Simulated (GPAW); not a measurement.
Runs of GPAW 26.7.0 on Cu3N. Symmetry: Pm-3m, No. 221, cubic system. Conventional cell: a = 3.807 Å, b = 3.807 Å, c = 3.807 Å, α = 90.00°, β = 90.00°, γ = 90.00°. Around Cu (site symmetry 4/mmm) lie 2 N at 1.90 Å. N (site symmetry m-3m) is surrounded by 6 Cu at 1.90 Å. 

```csv
task,level,potentials or basis,band path,band points,older calculator (legacy_gpaw),V0 of scaled cells (Å³/atom),B0 (GPa)
equation of state,LDA,"PAW data sets generated in the run's folder for this functional, pw",-,-,-,(b),144
equation of state,SOGGA,"PAW data sets generated in the run's folder for this functional, pw",-,-,-,13.61,130
equation of state,PBE,"PAW data sets generated in the run's folder for this functional, pw",-,-,-,(a),114
equation of state,optB88-vdW,"GPAW PAW data sets (gpaw-data 1.2.1), pw",-,-,yes,14.52,109
```

Alike in all rows: no spin polarisation; cell as given; k mesh 6 × 6 × 6; cutoff (eV) 800; smearing fermi-dirac 0.05 eV.

Estimate the missing entries.

(a) 14.29; (b) 13.07.

Caveats: with these Cu and Au data sets, volumes or pressures lay over 1.5 % or 2 GPa off other programs in two to four cells of ten; the run has no spin polarisation; the PAW data sets were made with another functional, which shifts forces and pressure a little (some runs).

Wall times with 4 atoms in the input: optB88-vdW equation of state, 2.9 min; PBE equation of state, 3.6 min; LDA equation of state, 3.7 min; SOGGA equation of state, 4.6 min. They ran on one thread of Arm Neoverse V1 or Arm Neoverse V2. Each time covers all that its run computed. The hosts were shared, so the times are rough.
